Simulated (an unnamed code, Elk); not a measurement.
BeSe: computed DOS

```
Be Se
1.0
     0.00000    2.53500    2.53500
     2.53500    0.00000    2.53500
     2.53500    2.53500    0.00000
Be Se
1 1
Direct
  0.00000 0.00000 0.00000
  0.75000 0.75000 0.75000
```

The geometry is COD entry 9008837, unchecked; take it as a test cell. It differs from other determinations.

Level of theory: DFT, PBE, all-electron APW+lo, Dirac cores, scalar-relativistic bands in Elk 11.2.3 with local patches.

Settings: a Γ-centred 8×8×8 k mesh, Fermi–Dirac smearing of 0.0136 eV, R·Kmax = 8 on the mean sphere radius, lmax = 10, no spin polarisation; the unnamed code's LAPW agrees with Elk's plain run of this crystal within 0.15 eV in the gap (where the two part, Elk's levels and gaps are left out).

States per eV and cell, averaged over 0.6 eV, from -6.2 to 5.7 eV, with energies (bin centres) from the valence-band top; empty bins are left out. The partial columns, the largest 4 alone, are parts inside the muffin-tin spheres by angular momentum, or the part between the spheres (interstitial), summed over atoms of an element.

```json
{"E (eV)": "-6.0", "total": "0.05", "interstitial": "0.03", "Se p": "0.02", "Be p": "0.00", "Be s": "0.00"}
{"E (eV)": "-5.5", "total": "0.68", "interstitial": "0.38", "Se p": "0.23", "Be p": "0.02", "Be s": "0.05"}
{"E (eV)": "-4.9", "total": "1.65", "interstitial": "0.89", "Se p": "0.57", "Be p": "0.04", "Be s": "0.13"}
{"E (eV)": "-4.3", "total": "0.54", "interstitial": "0.28", "Se p": "0.19", "Be p": "0.02", "Be s": "0.03"}
{"E (eV)": "-3.7", "total": "0.94", "interstitial": "0.47", "Se p": "0.36", "Be p": "0.05", "Be s": "0.03"}
{"E (eV)": "-3.1", "total": "1.17", "interstitial": "0.57", "Se p": "0.47", "Be p": "0.07", "Be s": "0.03"}
{"E (eV)": "-2.6", "total": "1.58", "interstitial": "0.74", "Se p": "0.68", "Be p": "0.12", "Be s": "0.02"}
{"E (eV)": "-2.0", "total": "1.55", "interstitial": "0.68", "Se p": "0.72", "Be p": "0.12", "Be s": "0.01"}
{"E (eV)": "-1.4", "total": "1.37", "interstitial": "0.56", "Se p": "0.67", "Be p": "0.10", "Be s": "0.01"}
{"E (eV)": "-0.8", "total": "0.68", "interstitial": "0.26", "Se p": "0.36", "Be p": "0.05", "Be s": "0.00"}
{"E (eV)": "-0.3", "total": "0.17", "interstitial": "0.06", "Se p": "0.10", "Be p": "0.01", "Be s": "0.00"}
{"E (eV)": "2.6", "total": "0.02", "interstitial": "0.01", "Se p": "0.00", "Be p": "0.00", "Be s": "0.00"}
{"E (eV)": "3.2", "total": "0.15", "interstitial": "0.11", "Se p": "0.00", "Be p": "0.01", "Be s": "0.00"}
{"E (eV)": "3.8", "total": "0.37", "interstitial": "0.26", "Se p": "0.01", "Be p": "0.04", "Be s": "0.01"}
{"E (eV)": "4.4", "total": "0.85", "interstitial": "0.57", "Se p": "0.03", "Be p": "0.10", "Be s": "0.03"}
{"E (eV)": "4.9", "total": "1.93", "interstitial": "1.25", "Se p": "0.07", "Be p": "0.21", "Be s": "0.09"}
{"E (eV)": "5.5", "total": "0.76", "interstitial": "0.49", "Se p": "0.05", "Be p": "0.08", "Be s": "0.04"}
```

(1) Which of the resolved shells contributes most in the top eV of the valence band?

Answers

(1) Se p, with 54 % of all states there; Be p follows with 6 %.

Wall times with 2 atoms in the input: unnamed code, 12 s on one thread (processor not recorded). The times give a sense of scale. Some hosts were shared, so the times are rough. The unnamed code was a development build.
